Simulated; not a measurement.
**Ta₂O₅: energy along a strain**

Ta₂O₅, Cmmm, a = 3.838 Å, b = 13.034 Å, c = 3.858 Å. The structure is a Materials Project entry; whether it is the stable form wasn't checked. The program: r2SCAN, PAW, 500 eV, Γ-centred 6×6×4 mesh on 7 atoms, Gaussian smearing 0.05 eV; no spin polarisation. Cell vectors (Å): 3.838 0.000 -0.030; 0.000 3.858 0.000; -1.869 0.000 6.532. The cell is strained by x per cent times the pattern (1 -1 0 0 0 0) in the order xx yy zz yz xz xy (engineering shears), with fractional coordinates held. y is the free energy over the start, V0 = 13.785 Å³/atom. Points with a strain past 8.5 % were computed too (5) and aren't used here.

```
x (%) y (meV/atom)
-7.50             ?
-3.75         68.40
 0.00          0.00
 3.75         72.71
 7.50        309.14
```

Question: Fit y = c2 x² + c3 x³ to the other rows, get the stiffness along the pattern, and predict the missing energy.

Answer: Least squares on the rows shown. y = 5.0508 x² + 0.058774 x³. The clamped-ion stiffness p·C·p = 2 × 50.51 eV × 160.2 / 13.785 Å³ = 1174 GPa. At x = -7.50 the fit asked for gives 259.31 meV/atom. The run gave 273.65 meV/atom, so the fit is 14.34 meV/atom too low, 4.6 % of the span of the series, against an rms of 0.87 meV/atom on the fitted rows. The row lies outside the fitted range. With a term in x⁴ added, a fit to the same known rows (none to spare) predicts 274.66 meV/atom, so most of the miss is curvature that the known rows already hold.

Spin–orbit coupling is left out, which can shift energies with elements as heavy as these.

Cost: 10 of the runs behind this (r2SCAN single point; inputs of 7 atoms) needed 9.2 to 17 s of wall time each (median 13 s), on 2 threads of Intel Xeon 6975P-C (Granite Rapids) or Intel Xeon Platinum 8259CL (Skylake/Cascade Lake). Launch command: `dft run input.yaml --threads 2 --pin off --max-ram 5120MiB --backend cpu --events-out ev --progress --plain --runs-dir out`. The hosts were shared, and the program was a development build.
